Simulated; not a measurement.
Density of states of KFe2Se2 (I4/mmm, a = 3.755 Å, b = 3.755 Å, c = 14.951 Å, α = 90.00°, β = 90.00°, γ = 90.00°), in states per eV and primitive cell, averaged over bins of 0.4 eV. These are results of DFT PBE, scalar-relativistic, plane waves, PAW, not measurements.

Settings: cutoff 420 eV, Γ-centred mesh 14×14×14 on the computed 5-atom cell, Gaussian smearing of 0.10 eV; collinear spin from starting moments 0 3.1 3.1 0 0 μB.

The cell is relaxed at this level. The states (both spins) are summed by tetrahedra on a 21×21×21 mesh at the self-consistent density. Energies are bin centres; the table starts no lower than −8 eV and ends at 6 eV, or lower where the solved bands end.

It is a metal at this level.

| E − E_F (eV) | total | Fe 3d down | Fe 3d up | Se 4p up | Se 4p down | Fe 4s up | Fe 4s down | K 4s up | K 4s down |
| --- | --- | --- | --- | --- | --- | --- | --- | --- | --- |
| -5.95 | 0.16 | 0.00 | 0.03 | 0.08 | 0.00 | 0.03 | 0.00 | 0.01 | 0.00 |
| -5.55 | 2.77 | 0.02 | 0.42 | 1.45 | 0.12 | 0.53 | 0.04 | 0.03 | 0.01 |
| -5.15 | 4.48 | 0.20 | 0.36 | 0.94 | 1.86 | 0.22 | 0.59 | 0.04 | 0.04 |
| -4.75 | 2.99 | 0.07 | 0.85 | 1.05 | 0.67 | 0.06 | 0.16 | 0.03 | 0.02 |
| -4.35 | 4.06 | 0.14 | 1.37 | 1.69 | 0.59 | 0.05 | 0.04 | 0.01 | 0.04 |
| -3.95 | 5.60 | 0.46 | 1.19 | 1.69 | 2.01 | 0.03 | 0.03 | 0.00 | 0.03 |
| -3.55 | 4.38 | 0.44 | 0.89 | 0.83 | 2.05 | 0.02 | 0.04 | 0.00 | 0.01 |
| -3.15 | 4.52 | 0.55 | 1.49 | 0.49 | 1.85 | 0.01 | 0.03 | 0.00 | 0.00 |
| -2.75 | 6.44 | 0.40 | 4.13 | 0.34 | 1.32 | 0.01 | 0.02 | 0.01 | 0.00 |
| -2.35 | 3.72 | 0.09 | 2.69 | 0.30 | 0.51 | 0.02 | 0.00 | 0.01 | 0.00 |
| -1.95 | 4.96 | 0.00 | 4.64 | 0.23 | 0.00 | 0.02 | 0.00 | 0.00 | 0.00 |
| -1.55 | 1.89 | 0.28 | 1.30 | 0.26 | 0.00 | 0.01 | 0.00 | 0.00 | 0.00 |
| -1.15 | 3.21 | 1.23 | 1.11 | 0.63 | 0.04 | 0.03 | 0.01 | 0.03 | 0.01 |
| -0.75 | 5.04 | 2.57 | 1.03 | 0.78 | 0.15 | 0.04 | 0.03 | 0.03 | 0.02 |
| -0.35 | 7.40 | 3.19 | 2.26 | 1.28 | 0.26 | 0.01 | 0.04 | 0.03 | 0.01 |
| 0.05 | 2.03 | 0.65 | 0.49 | 0.76 | 0.03 | 0.00 | 0.00 | 0.01 | 0.00 |
| 0.45 | 1.85 | 1.26 | 0.16 | 0.33 | 0.02 | 0.00 | 0.02 | 0.00 | 0.00 |
| 0.85 | 3.37 | 3.19 | 0.00 | 0.00 | 0.08 | 0.00 | 0.01 | 0.00 | 0.01 |
| 1.25 | 4.50 | 3.74 | 0.00 | 0.00 | 0.37 | 0.00 | 0.08 | 0.00 | 0.10 |
| 1.65 | 5.60 | 4.22 | 0.00 | 0.01 | 1.01 | 0.01 | 0.05 | 0.01 | 0.06 |
| 2.05 | 1.15 | 0.72 | 0.00 | 0.01 | 0.31 | 0.02 | 0.01 | 0.02 | 0.01 |
| 2.45 | 0.45 | 0.02 | 0.01 | 0.04 | 0.02 | 0.10 | 0.02 | 0.09 | 0.02 |
| 2.85 | 1.22 | 0.03 | 0.02 | 0.11 | 0.04 | 0.23 | 0.08 | 0.18 | 0.08 |
| 3.25 | 2.03 | 0.06 | 0.04 | 0.17 | 0.08 | 0.33 | 0.16 | 0.16 | 0.15 |
| 3.65 | 2.62 | 0.15 | 0.03 | 0.15 | 0.14 | 0.30 | 0.27 | 0.12 | 0.20 |
| 4.05 | 2.78 | 0.08 | 0.05 | 0.17 | 0.12 | 0.40 | 0.26 | 0.17 | 0.09 |
| 4.45 | 3.24 | 0.13 | 0.04 | 0.12 | 0.13 | 0.32 | 0.24 | 0.17 | 0.21 |
| 4.85 | 3.25 | 0.16 | 0.02 | 0.06 | 0.12 | 0.17 | 0.34 | 0.11 | 0.18 |
| 5.25 | 2.81 | 0.08 | 0.02 | 0.05 | 0.06 | 0.14 | 0.19 | 0.10 | 0.09 |
| 5.65 | 3.89 | 0.07 | 0.02 | 0.08 | 0.05 | 0.21 | 0.12 | 0.17 | 0.11 |

The columns after the total are the main Löwdin projections on the occupied valence shells of the potentials; 3 others are left out. The rest of the total lies in those, in shells that are empty in the free atom, which aren't projected, and between the atoms.

Moments started parallel, and an antiferromagnetic order may lie lower.

Only this magnetic start was tried.

Whether KFe2Se2 exists in this form wasn't checked.

Timing: 4 timed runs behind this needed 4.4 s to 8.6 min of wall time each, on one thread of Arm Neoverse V1 (where recorded). Launch command of the longest: `dft run input.yaml --threads 1 --pin off --max-ram 2560MiB --backend cpu --events-out ev --progress --plain --runs-dir out`. Some hosts were shared with other jobs. The program was a development build.
